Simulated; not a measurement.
# Notes on AlAgO2

```
Ag O Al
1.0
     2.90613    0.00000    0.00000
    -1.45306    2.51678    0.00000
     0.00000    0.00000   12.26173
Ag O Al
2 4 2
Direct
  0.33330 0.66670 0.25000
  0.66660 0.33330 0.75000
  0.33330 0.66670 0.07810
  0.66660 0.33330 0.57810
  0.33330 0.66670 0.42190
  0.66670 0.33340 0.92190
  0.00000 0.00000 0.00000
  0.00000 0.00000 0.50000
```

Level: PBE, no spin polarisation; 420 eV; 10×10×2 Γ-centred mesh; fermi-dirac occupations (width 0.1 eV); the program, fixed geometry.

Task: Metal or insulator? Give the gap.

Result: The gap is 1.53 eV, indirect (the least direct gap found is 2.56 eV).

Task: How is the charge shared?

Result: Bader charges in e: Al +2.54, Ag +0.48, O -1.51. In the mean Al gives up most and O takes most.

Task: Where is the largest force?

Result: The largest is on O3 (and as large on other atoms): 0.07 eV/Å, components (0.00, 0.00, -0.07). It makes 60° with the line to a nearest neighbour, Al7 at 1.93 Å.

Task: Which orbitals make up the band edges?

Result: Within 0.7 eV of the edges, the states project mainly on Ag d (53 %) and O p (37 %) below the gap and on Ag s (33 %), O p (23 %) and Ag d (22 %) above it.

Task: What does the stress say?

Result: The pressure is 2.5 GPa (compression positive), so with the atoms held at these fractions the cell would first expand. The principal stresses 1.8, 1.8, 3.9 GPa differ, so its shape would change too.

Origin: a database entry at a rescaled volume.

The run behind this (8 atoms in its input) took 97 s of wall time on one thread (processor not recorded). The program was a development build.
